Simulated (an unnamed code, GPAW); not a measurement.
**Fitting the PBEsol+D4 energy curve of OsSi**

```xyz
2
Lattice="2.9378 0.0000 0.0000 0.0000 2.9378 0.0000 0.0000 0.0000 2.9378" Properties=species:S:1:pos:R:3 pbc="T T T"
Os    0.0000    0.0000    0.0000
Si    1.4689    1.4689    1.4689
```

The cell comes from a database or a generator and needn't be the stable form of this composition.

The cell was scaled at fixed shape and fractions and run with the unnamed code, all-electron LAPW, scalar-relativistic; PBEsol+D4, k mesh 9 × 9 × 9 on the cell of 2 atoms, gaussian occupations of 0.05 eV, no spin polarisation, no spin-orbit coupling. Energies are those that the program minimises, any entropy of the smearing included. For a metal such a mesh isn't converged to the digits shown.

```csv
V (Å³/atom),energy over the lowest row (meV/atom)
11.9168,27.28
12.1703,7.65
12.4239,0.00
12.6774,?
12.9310,15.71
13.1845,36.88
13.4381,65.43
```

Q: Fit the third-order Birch-Murnaghan form, give V0, B0 and B′, and predict the energy left open.

A: With y = (V0/V)^(2/3), E = E0 + (9 V0 B0/16) [(y - 1)³ B′ + (y - 1)² (6 - 4y)]. Least squares through the rows shown give V0 = 12.4728 Å³/atom, E0 = -0.18 meV, B0 = 325.2 GPa (1 eV/Å³ = 160.218 GPa) and B′ = 4.80, with a largest miss of 0.04 meV. At V = 12.6774 the form with these constants gives 3.12 meV; the run gave 3.07 meV an atom. Other set-ups at this level, from all their volumes (Å³/atom, GPa): GPAW, PAW data sets generated for this functional: V0 12.478, B0 327.4.

Wall time of the runs with 2 atoms in the input: PBEsol+D4 equation of state in the unnamed code, 62 s. They ran on one thread of Arm Neoverse V1. The hosts were shared, and the unnamed code was a development build.
